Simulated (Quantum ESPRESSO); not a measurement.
Ta3N4: work function with PBE

The system is Ta3N4, a slab with vacuum.

```
N Ta
1.0
     2.93800    0.00000    0.00000
    -1.46900    2.54438    0.00000
     0.00000    0.00000   23.64900
N Ta
4 3
Cartesian
  0.0000 0.0000 7.5000
  0.0000 0.0000 10.3830
  0.0000 0.0000 13.2660
  0.0000 0.0000 16.1490
  0.0000 1.6963 8.9415
  0.0000 1.6963 11.8245
  0.0000 1.6963 14.7075
```

```
Program                    : Quantum ESPRESSO 7.5
Task                       : work function
Functional                 : PBE
Potentials or basis        : PseudoDojo 0.4.1 SR PBE standard
Cutoff                     : 1143 eV
Density cutoff             : 4572 eV
k mesh                     : 10 × 10 × 1
Occupations                : fermi-dirac, width 0.05 eV
Spin                       : no spin polarisation
Boundary across the vacuum : none
Mixing mode                : local-TF
Mixing beta                : 0.3
Most SCF iterations        : 150
SCF threshold              : 7e-09 Ry
```

| Quantity | Value |
| --- | --- |
| Largest force | 7.203 eV/Å |
| Band gap on the k mesh | none (metal or under the smearing width) |
| Work function of the upper face | 7.71 eV |
| Work function of the lower face | 7.71 eV |

Forces on the atoms (eV/Å):
```
N    0.000  0.000  6.008
Ta   0.000  0.000 -7.203
N    0.000  0.000  1.104
Ta   0.000  0.000  0.000
N    0.000  0.000 -1.104
Ta   0.000  0.000  7.203
N    0.000  0.000 -6.008
```

Levels at points of the mesh, in eV from the Fermi level:
| k point | band 25 | band 26 | band 27 | band 28 | band 29 | band 30 | band 31 | band 32 | band 33 | band 34 |
| --- | --- | --- | --- | --- | --- | --- | --- | --- | --- | --- |
| (0.00, 0.00, 0.00) | -1.09 | -1.09 | -1.08 | -1.08 | -0.44 | 1.02 | 1.02 | 1.19 | 2.45 | 2.59 |
| (0.00, -0.50, 0.00) | -3.04 | -2.39 | -1.16 | -0.79 | -0.62 | 0.39 | 0.59 | 3.95 | 4.04 | 4.36 |

Run time: 4.5 min on 1 thread of Arm Neoverse V2 (shared host), peak memory 0.34 GiB.

Spin-orbit coupling is left out, which matters for the levels of Ta.
